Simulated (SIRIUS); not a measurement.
# NbB2 (P6/mmm) in SIRIUS: reference runs

Reference runs on NbB2: the cell as given.

Everything below comes from runs of SIRIUS 7.12.0. Logs are shortened: lines on timing, memory, paths and dates and some standing lists are left out, and cuts for length are marked. The log counts tension as positive stress, the text compression.

### 1 The crystal as given

The structure is hexagonal, space group P6/mmm (No. 191). Conventional cell: a = 3.086 Å, b = 3.086 Å, c = 3.306 Å, α = 90.00°, β = 90.00°, γ = 120.00°. Nb (site symmetry 6/mmm) has 12 B at 2.43 Å as nearest neighbours. B (site symmetry -6m2) is surrounded by 3 B at 1.78 Å.

### 2 Single point, PBE

sirius.json

```json
{
  "control": {
    "processing_unit": "cpu",
    "std_evp_solver_name": "lapack",
    "gen_evp_solver_name": "lapack",
    "verbosity": 2,
    "print_forces": true,
    "ortho_rf": true,
    "use_second_variation": true,
    "rmt_max": 3.0,
    "num_bands_to_print": 24,
    "save_wf": true
  },
  "parameters": {
    "electronic_structure_method": "full_potential_lapwlo",
    "xc_functionals": ["XC_GGA_X_PBE", "XC_GGA_C_PBE"],
    "core_relativity": "dirac",
    "valence_relativity": "iora",
    "num_fv_states": 27,
    "smearing": "fermi_dirac",
    "smearing_width": 0.0018374661,
    "pw_cutoff": 21,
    "gk_cutoff": 4.01,
    "lmax_apw": 11,
    "lmax_rho": 8,
    "lmax_pot": 8,
    "num_mag_dims": 0,
    "auto_rmt": 0,
    "ngridk": [10, 10, 8],
    "shiftk": [0, 0, 0],
    "num_dft_iter": 80,
    "energy_tol": 1e-07,
    "density_tol": 1e-05,
    "use_symmetry": true
  },
  "settings": {"tol_ne": 1e-10},
  "iterative_solver": {"type": "exact"},
  "mixer": {"type": "anderson", "beta": 0.5, "max_history": 8},
  "unit_cell": {
    "lattice_vectors": [[5.8316948206, 0.0, 0.0], [-2.9158474103, 5.0503958618, 0.0], [0.0, 0.0, 6.247434568]],
    "atom_types": ["B", "Nb"],
    "atom_files": {"B": "B.json", "Nb": "Nb.json"},
    "atoms": {"B": [[0.6666666667, 0.3333333333, 0.5], [0.3333333333, 0.6666666667, 0.5]], "Nb": [[0.0, 0.0, 0.0]]}
  }
}
```

B.json

```json
{
  "name": "boron",
  "symbol": "B",
  "number": 5,
  "mass": 10.811,
  "rmin": 1e-06,
  "rmt": 1.62,
  "nrmt": 800,
  "rinf": 17.81,
  "core": "",
  "valence": [
    {"basis": [{"enu": 0.32, "dme": 0, "n": 0, "auto": 0}, {"enu": 0.32, "dme": 1, "n": 0, "auto": 0}]},
    {"l": 0, "n": 1, "basis": [{"enu": 0.3659, "dme": 0, "n": 0, "auto": 0}]},
    {"l": 1, "n": 2, "basis": [{"enu": 0.42, "dme": 0, "n": 0, "auto": 0}]},
    {"l": 2, "n": 3, "basis": [{"enu": 0.42, "dme": 0, "n": 0, "auto": 0}]},
    {"l": 3, "n": 4, "basis": [{"enu": 0.42, "dme": 0, "n": 0, "auto": 0}]}
  ],
  "lo": [
    {
      "l": 0,
      "basis": [{"enu": 0.3659, "dme": 0, "n": 0, "auto": 0}, {"enu": 0.3659, "dme": 1, "n": 0, "auto": 0}]
    },
    {
      "l": 0,
      "basis": [{"enu": 0.3659, "dme": 1, "n": 0, "auto": 0}, {"enu": 0.3659, "dme": 2, "n": 0, "auto": 0}]
    },
    {
      "l": 0,
      "basis": [{"enu": -6.0064, "dme": 0, "n": 1, "auto": 1}, {"enu": -6.0064, "dme": 1, "n": 1, "auto": 1}]
    },
    {
      "l": 0,
      "basis": [{"enu": 0.3659, "dme": 0, "n": 0, "auto": 0}, {"enu": 4.9384, "dme": 0, "n": 0, "auto": 0}]
    },
    {"l": 1, "basis": [{"enu": 0.42, "dme": 0, "n": 0, "auto": 0}, {"enu": 0.42, "dme": 1, "n": 0, "auto": 0}]},
    {"l": 1, "basis": [{"enu": 0.42, "dme": 1, "n": 0, "auto": 0}, {"enu": 0.42, "dme": 2, "n": 0, "auto": 0}]},
    {"l": 1, "basis": [{"enu": 0.42, "dme": 0, "n": 0, "auto": 0}, {"enu": 5.6783, "dme": 0, "n": 0, "auto": 0}]},
    {"l": 2, "basis": [{"enu": 0.42, "dme": 0, "n": 0, "auto": 0}, {"enu": 0.42, "dme": 1, "n": 0, "auto": 0}]},
    {"l": 2, "basis": [{"enu": 0.42, "dme": 1, "n": 0, "auto": 0}, {"enu": 0.42, "dme": 2, "n": 0, "auto": 0}]},
    {"l": 2, "basis": [{"enu": 0.42, "dme": 0, "n": 0, "auto": 0}, {"enu": 6.3642, "dme": 0, "n": 0, "auto": 0}]},
    {"l": 3, "basis": [{"enu": 0.42, "dme": 0, "n": 0, "auto": 0}, {"enu": 0.42, "dme": 1, "n": 0, "auto": 0}]}
  ],
  "free_atom": [... radial grid and density of the free atom, the start of the SCF ...]
}
```

Nb.json

```json
{
  "name": "niobium",
  "symbol": "Nb",
  "number": 41,
  "mass": 92.90638,
  "rmin": 1e-06,
  "rmt": 2.36,
  "nrmt": 800,
  "rinf": 17.91,
  "core": "1s2s2p3s3p",
  "valence": [
    {"basis": [{"enu": 0.32, "dme": 0, "n": 0, "auto": 0}, {"enu": 0.32, "dme": 1, "n": 0, "auto": 0}]},
    {"l": 0, "n": 1, "basis": [{"enu": 0.42, "dme": 0, "n": 0, "auto": 0}]},
    {"l": 1, "n": 2, "basis": [{"enu": 0.42, "dme": 0, "n": 0, "auto": 0}]},
    {"l": 2, "n": 3, "basis": [{"enu": 0.42, "dme": 0, "n": 0, "auto": 0}]},
    {"l": 3, "n": 4, "basis": [{"enu": 0.42, "dme": 0, "n": 0, "auto": 0}]}
  ],
  "lo": [
    {"l": 0, "basis": [{"enu": 0.42, "dme": 0, "n": 0, "auto": 0}, {"enu": 0.42, "dme": 1, "n": 0, "auto": 0}]},
    {
      "l": 0,
      "basis": [{"enu": -1.6046, "dme": 0, "n": 4, "auto": 1}, {"enu": -1.6046, "dme": 1, "n": 4, "auto": 1}]
    },
    {
      "l": 0,
      "basis": [{"enu": -1.6046, "dme": 1, "n": 4, "auto": 1}, {"enu": 0.42, "dme": 0, "n": 0, "auto": 0}]
    },
    {"l": 0, "basis": [{"enu": 0.42, "dme": 0, "n": 0, "auto": 0}, {"enu": 3.2927, "dme": 0, "n": 0, "auto": 0}]},
    {"l": 1, "basis": [{"enu": 0.42, "dme": 0, "n": 0, "auto": 0}, {"enu": 0.42, "dme": 1, "n": 0, "auto": 0}]},
    {
      "l": 1,
      "basis": [{"enu": -0.7322, "dme": 0, "n": 4, "auto": 1}, {"enu": -0.7322, "dme": 1, "n": 4, "auto": 1}]
    },
    {
      "l": 1,
      "basis": [{"enu": -0.7322, "dme": 1, "n": 4, "auto": 1}, {"enu": 0.42, "dme": 0, "n": 0, "auto": 0}]
    },
    {"l": 1, "basis": [{"enu": 0.42, "dme": 0, "n": 0, "auto": 0}, {"enu": 3.7236, "dme": 0, "n": 0, "auto": 0}]},
    {"l": 2, "basis": [{"enu": 0.42, "dme": 0, "n": 0, "auto": 0}, {"enu": 0.42, "dme": 1, "n": 0, "auto": 0}]},
    {"l": 2, "basis": [{"enu": 0.42, "dme": 1, "n": 0, "auto": 0}, {"enu": 0.42, "dme": 2, "n": 0, "auto": 0}]},
    {
      "l": 2,
      "basis": [{"enu": -6.6869, "dme": 0, "n": 3, "auto": 1}, {"enu": -6.6869, "dme": 1, "n": 3, "auto": 1}]
    },
    {"l": 2, "basis": [{"enu": 0.42, "dme": 0, "n": 0, "auto": 0}, {"enu": 3.2209, "dme": 0, "n": 0, "auto": 0}]},
    {"l": 3, "basis": [{"enu": 0.42, "dme": 0, "n": 0, "auto": 0}, {"enu": 0.42, "dme": 1, "n": 0, "auto": 0}]},
    {"l": 3, "basis": [{"enu": 0.42, "dme": 0, "n": 0, "auto": 0}, {"enu": 3.5441, "dme": 0, "n": 0, "auto": 0}]}
  ],
  "free_atom": [... radial grid and density of the free atom, the start of the SCF ...]
}
```

sirius_start.json

```json
{
  "control": {
    "processing_unit": "cpu",
    "std_evp_solver_name": "lapack",
    "gen_evp_solver_name": "lapack",
    "verbosity": 1,
    "print_forces": false,
    "ortho_rf": true,
    "use_second_variation": true,
    "rmt_max": 3.0,
    "num_bands_to_print": 24,
    "save_wf": false
  },
  "parameters": {
    "electronic_structure_method": "full_potential_lapwlo",
    "xc_functionals": ["XC_LDA_X", "XC_LDA_C_PW"],
    "core_relativity": "dirac",
    "valence_relativity": "iora",
    "num_fv_states": 27,
    "smearing": "fermi_dirac",
    "smearing_width": 0.0055123983,
    "pw_cutoff": 21,
    "gk_cutoff": 3.21,
    "lmax_apw": 11,
    "lmax_rho": 8,
    "lmax_pot": 8,
    "num_mag_dims": 0,
    "auto_rmt": 0,
    "ngridk": [4, 4, 3],
    "shiftk": [0, 0, 0],
    "num_dft_iter": 30,
    "energy_tol": 0.01,
    "density_tol": 0.05,
    "use_symmetry": true
  },
  "settings": {"tol_ne": 1e-10},
  "iterative_solver": {"type": "exact"},
  "mixer": {"type": "anderson", "beta": 0.5, "max_history": 8},
  "unit_cell": {
    "lattice_vectors": [[5.8316948206, 0.0, 0.0], [-2.9158474103, 5.0503958618, 0.0], [0.0, 0.0, 6.247434568]],
    "atom_types": ["B", "Nb"],
    "atom_files": {"B": "B.json", "Nb": "Nb.json"},
    "atoms": {"B": [[0.6666666667, 0.3333333333, 0.5], [0.3333333333, 0.6666666667, 0.5]], "Nb": [[0.0, 0.0, 0.0]]}
  }
}
```

Potentials or basis: all-electron FP-LAPW, apw+lo standard.

On the command line:

```
$ OMP_NUM_THREADS=1 sirius.scf --input=sirius_start.json --output=start.json
$ OMP_NUM_THREADS=1 sirius.scf --input=sirius.json --output=output.json --task=1
```

Output:

```text
[info] SIRIUS version : 7.12.0
[info] number of MPI ranks           : 1
[info] MPI grid                      : 1 1
[info] maximum number of OMP threads : 1
[fft] FFT context for density and potential
[fft] =====================================
[fft]   plane wave cutoff                     : 21
[fft]   grid size                             : 45 45 45   total : 91125
[fft]   grid limits                           : -22 22   -22 22   -22 22
[fft]   number of G-vectors within the cutoff : 28895
[fft]   number of G-shells                    : 1479
[fft] FFT context for coarse grid
[fft] =====================================
[fft]   plane wave cutoff                     : 8.02
[fft]   grid size                             : 18 18 18   total : 5832
[fft]   grid limits                           : -8 9   -8 9   -8 9
[fft]   number of G-vectors within the cutoff : 1593
[fft]   number of G-shells                    : 110
[unit cell] lattice vectors
[unit cell]   a1 :       5.8316948206      0.0000000000      0.0000000000
[unit cell]   a2 :      -2.9158474103      5.0503958618      0.0000000000
[unit cell]   a3 :       0.0000000000      0.0000000000      6.2474345680
[unit cell] reciprocal lattice vectors
[unit cell]   b1 :       1.0774201155      0.6220487937     -0.0000000000
[unit cell]   b2 :       0.0000000000      1.2440975874      0.0000000000
[unit cell]   b3 :       0.0000000000     -0.0000000000      1.0057224672
[unit cell] unit cell volume :       184.00173814 [a.u.^3]
[unit cell] 1/sqrt(omega)    :         0.07372063
[unit cell] MT volume        :        90.67604847 (49.28%)
[unit cell] IT volume        :        93.32568967 (50.72%)
[unit cell] number of atom types : 2
[unit cell] type id : 0 symbol :  B mt_radius :   1.620000 num_atoms : 2
[unit cell] type id : 1 symbol : Nb mt_radius :   2.360000 num_atoms : 1
[unit cell] total number of atoms : 3
[unit cell] number of symmetry classes : 2
[unit cell] atom id  type id  class id             position                      vector_field
[unit cell] ------------------------------------------------------------------------------------------
[unit cell]      0        0        0      0.66667   0.33333   0.50000      0.00000   0.00000   0.00000
[unit cell]      1        0        0      0.33333   0.66667   0.50000      0.00000   0.00000   0.00000
[unit cell]      2        1        1      0.00000   0.00000   0.00000      0.00000   0.00000   0.00000
[unit cell] atom id         position (Cartesian, a.u.)
[unit cell] ---------------------------------------------
[unit cell]      0       2.915847    1.683465    3.123717
[unit cell]      1      -0.000000    3.366931    3.123717
[unit cell]      2       0.000000    0.000000    0.000000
[... 393 lines left out ...]
[generate_core_charge_density] atom class : 0
[generate_core_charge_density] atom class : 1
[generate_core_charge_density]   n,l,k : 1 0 1  energy :        -690.30640607
[generate_core_charge_density]   n,l,k : 2 0 1  energy :         -96.02311988
[generate_core_charge_density]   n,l,k : 2 1 1  energy :         -88.07166380
[generate_core_charge_density]   n,l,k : 2 1 2  energy :         -84.55138721
[generate_core_charge_density]   n,l,k : 3 0 1  energy :         -15.51318398
[generate_core_charge_density]   n,l,k : 3 1 1  energy :         -12.51940070
[generate_core_charge_density]   n,l,k : 3 1 2  energy :         -11.94908016
[find] Total energy                   :   -3870.24883881 (Ha),   -7740.49767762 (Ry)
[find] iteration : 1, RMS (target) : 1.3162e-01 (1.0000e-05) , energy difference (target) : 9.1684e-05 (1.0000e-07)
[find] Total energy                   :   -3870.24877398 (Ha),   -7740.49754796 (Ry)
[... 19 lines left out ...]
[find] valence_eval_sum               :     -93.04233430
[find] core_eval_sum                  :   -2190.57521002
[find] kinetic energy                 :    4003.40508058
[find] enuc                           :   -4685.70038020
[find] <rho|V^{XC}>                   :    -165.83270870
[find] <rho|E^{XC}>                   :    -127.35862431
[find] <mag|B^{XC}>                   :       0.00000000
[find] <rho|V^{H}>                    :   -6121.18991620
[find] smearing (-TS)                 :      -0.00036212
[find] SCF correction                 :       0.00001681
[find] Total energy                   :   -3870.24886522 (Ha),   -7740.49773044 (Ry)
[find] Free energy (E-TS)             :   -3870.24922734 (Ha),   -7740.49845469 (Ry)
[find] band gap (eV)                  :       0.00000000
[find] Efermi                         :       0.52288386
[find] iteration : 6, RMS (target) : 9.7876e-06 (1.0000e-05) , energy difference (target) : 3.5801e-08 (1.0000e-07)
[find] converged after 7 SCF iterations!
[find] Charges and magnetic moments
[find] --------------------------------------------------------------------------------
[find] atom      charge    core leakage
[find] --------------------------------------------------------------------------------
[find]    0    3.671472    0.000000e+00
[find]    1    3.671472    0.000000e+00
[find]    2   38.729232    8.215583e-08
[find] total core leakage    : 8.21558328e-08
[find] interstitial charge   : 4.927824
[find] total charge          : 50.999999
[find] Energy
[find] --------------------------------------------------------------------------------
[find] valence_eval_sum               :     -93.04233430
[find] core_eval_sum                  :   -2190.57521002
[find] kinetic energy                 :    4003.40508058
[find] enuc                           :   -4685.70038020
[find] <rho|V^{XC}>                   :    -165.83270870
[find] <rho|E^{XC}>                   :    -127.35862431
[find] <mag|B^{XC}>                   :       0.00000000
[find] <rho|V^{H}>                    :   -6121.18991620
[find] smearing (-TS)                 :      -0.00036212
[find] SCF correction                 :       0.00001681
[find] Total energy                   :   -3870.24886522 (Ha),   -7740.49773044 (Ry)
[find] Free energy (E-TS)             :   -3870.24922734 (Ha),   -7740.49845469 (Ry)
[find] band gap (eV)                  :       0.00000000
[find] Efermi                         :       0.52288386
[ground_state]
[ground_state] ==== total Forces in Ha/bohr =====
[ground_state] atom:    0, force:      -0.0000000      0.0000000     -0.0000000
[ground_state] atom:    1, force:       0.0000000     -0.0000000      0.0000000
[ground_state] atom:    2, force:       0.0000000      0.0000000      0.0000000
[ground_state] ==== contribution from density =====
[ground_state] atom:    0, force:      -0.0000000      0.0000000     -0.0000000
[ground_state] atom:    1, force:      -0.0000000     -0.0000000      0.0000000
[ground_state] atom:    2, force:       0.0000000      0.0000000      0.0000000
[ground_state] ==== contribution from Hartree potential =====
[ground_state] atom:    0, force:       0.0000000     -0.0000000      0.0000000
[ground_state] atom:    1, force:      -0.0000000      0.0000000      0.0000000
[ground_state] atom:    2, force:       0.0000000      0.0000000      0.0000000
[ground_state] ==== contribution from IBS =====
[ground_state] atom:    0, force:      -0.0000000      0.0000000     -0.0000000
[ground_state] atom:    1, force:       0.0000000     -0.0000000      0.0000000
[ground_state] atom:    2, force:       0.0000000      0.0000000      0.0000000
```

Wall time 95 s (1 thread of Arm Neoverse V1, shared host); peak memory 0.61 GiB.

Results:

| Property | Result |
| --- | --- |
| Free energy | -105314.8466 eV |
| Band gap on the k mesh | none (metal or under the smearing width) |
| All electrons inside the program's atomic spheres | Nb 38.73; B 3.67 (radii B 1.62, Nb 2.36 bohr) |

Levels at points of the mesh, in eV from the Fermi level:
| k point | band 12 | band 13 | band 14 | band 15 | band 16 | band 17 | band 18 | band 19 | band 20 | band 21 |
| --- | --- | --- | --- | --- | --- | --- | --- | --- | --- | --- |
| (0.00, 0.00, 0.00) | -14.34 | -4.32 | -4.32 | -4.30 | -3.16 | 1.31 | 1.31 | 3.19 | 3.19 | 4.37 |
| (0.50, 0.00, 0.00) | -10.57 | -9.82 | -5.25 | -4.48 | -4.24 | 0.36 | 1.76 | 2.66 | 3.26 | 6.07 |
| (0.00, 0.00, 0.50) | -12.00 | -8.61 | -1.96 | -1.96 | -1.74 | -1.74 | -1.15 | -1.15 | 0.66 | 4.33 |
| (0.50, 0.00, 0.50) | -11.40 | -8.19 | -6.28 | -5.83 | -3.38 | 2.20 | 3.03 | 3.63 | 5.13 | 5.17 |
